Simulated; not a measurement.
Structure: an 8-atom cell of LaBi2O4Cl (P4/mmm) from a materials database, at its r2SCAN+rVV10 minimum. Space group P4/mmm (No. 123), tetragonal; conventional cell a = 3.939 Å, c = 9.047 Å, 17.55 Å³ an atom. La is surrounded by 8 O at 2.49 Å; Bi is surrounded by 4 O at 2.24 Å and 4 Cl at 3.39 Å; Cl is surrounded by 8 Bi at 3.39 Å and 8 O at 3.59 Å; O is surrounded by 2 Bi at 2.24 Å and 2 La at 2.49 Å and 2 Cl at 3.59 Å.

```
La Bi Cl O
1.0
     3.93926    0.00000    0.00000
     0.00000    3.93926    0.00000
     0.00000    0.00000    9.04684
La Bi Cl O
1 2 1 4
Direct
  0.00000 0.00000 0.00000
  0.50000 0.50000 0.28591
  0.50000 0.50000 0.71409
  0.00000 0.00000 0.50000
  0.00000 0.50000 0.16779
  0.00000 0.50000 0.83221
  0.50000 0.00000 0.16779
  0.50000 0.00000 0.83221
```

5 runs of a plane-wave code on this cell differ in the functional (and in the settings that go with it). Levels are in eV from each run's valence top; v1 is the last filled band, c1 the first empty one.

Run A, mean stress +0.2 GPa (compression positive):
```
point     v5     v3     v1    c1    c2    c3
    Γ  -1.45  -0.84  -0.53  2.17  4.95  6.86
    X  -1.39  -1.05  -0.20  4.47  5.73  6.35
    M  -1.36  -0.84  -0.63  4.95  5.35  5.35
    Z  -1.40  -0.85  -0.81  2.57  4.35  7.02
    R  -1.43  -1.06   0.00  5.08  6.04  6.11
    A  -1.72  -0.84  -0.63  5.45  5.45  5.75
```

Run B, mean stress +1.3 GPa (compression positive):
```
point     v5     v3     v1    c1    c2    c3
    Γ  -1.11  -0.50  -0.38  1.66  4.31  6.09
    X  -1.19  -0.65  -0.18  3.93  4.93  5.69
    M  -1.06  -0.63  -0.27  4.28  4.73  4.73
    Z  -1.10  -0.61  -0.51  2.06  3.71  6.05
    R  -1.30  -0.66   0.00  4.48  5.30  5.32
    A  -1.53  -0.63  -0.27  4.82  4.82  4.95
```

Run C, mean stress +0.2 GPa (compression positive):
```
point     v5     v3     v1    c1    c2    c3
    Γ  -1.48  -0.87  -0.54  2.84  5.67  7.59
    X  -1.41  -1.09  -0.20  5.17  6.47  7.08
    M  -1.39  -0.87  -0.66  5.66  6.06  6.06
    Z  -1.43  -0.88  -0.84  3.26  5.06  7.76
    R  -1.46  -1.09   0.00  5.79  6.78  6.84
    A  -1.76  -0.87  -0.66  6.16  6.16  6.47
```

Run D, mean stress -3.7 GPa (compression positive):
```
point     v5     v3     v1    c1    c2    c3
    Γ  -1.06  -0.43  -0.40  1.13  3.80  5.39
    X  -1.06  -0.58  -0.19  3.31  4.38  5.09
    M  -0.94  -0.62  -0.20  3.74  4.15  4.15
    Z  -1.04  -0.61  -0.45  1.48  3.29  5.35
    R  -1.16  -0.59   0.00  3.86  4.72  4.73
    A  -1.39  -0.62  -0.20  4.23  4.23  4.48
```

Run E, mean stress +2.8 GPa (compression positive):
```
point     v5     v3     v1     c1     c2     c3
    Γ  -2.35  -2.27  -0.85   8.42  11.59  13.92
    X  -2.62  -2.12  -0.20  11.01  12.67  13.18
    M  -2.40  -1.72  -1.50  11.53  12.03  12.03
    Z  -2.32  -2.29  -1.58   9.05  10.62  14.21
    R  -2.64  -2.15   0.00  11.63  13.07  13.10
    A  -2.54  -2.23  -1.50  12.07  12.07  12.39
```

Q: Match the runs to LDA, r2SCAN, HSE06, PBE0, Hartree-Fock.

A: A is HSE06, B is r2SCAN, C is PBE0, D is LDA, E is Hartree-Fock. In order of the gap: LDA 1.13, r2SCAN 1.66, HSE06 2.17, PBE0 2.84, Hartree-Fock 8.42 eV.

The values are computed, spin-unpolarised, and not measurements.

Spin-orbit coupling is left out; in compounds of Pb, Bi, Tl or Hg it can lower a gap by up to about 1 eV, split its edges or invert the bands.

The program warns that its thresholds are loose for a hybrid's stress.

The meshes of the hybrids are coarse, so their gaps aren't converged to the digits shown.

Timing: 8 timed runs behind this (inputs of 8 atoms) needed 2.2 to 48 s of wall time each (median 22 s), on 4 threads of Intel Xeon 6975P-C (Granite Rapids). For example: LDA single point, 2.2 s; PBE band structure, 3.3 s; r2SCAN single point, 3.9 s; r2SCAN+rVV10 relaxation, 30 s; HSE06 single point, 42 s; PBE0 single point, 45 s. Launch command: `dft run input.yaml --threads 4 --pin off --max-ram 7372MiB --backend cpu --events-out ev --progress --plain --runs-dir out`. The times give a sense of scale, and aren't a controlled comparison. The hosts were shared with other jobs. The program was a development build.
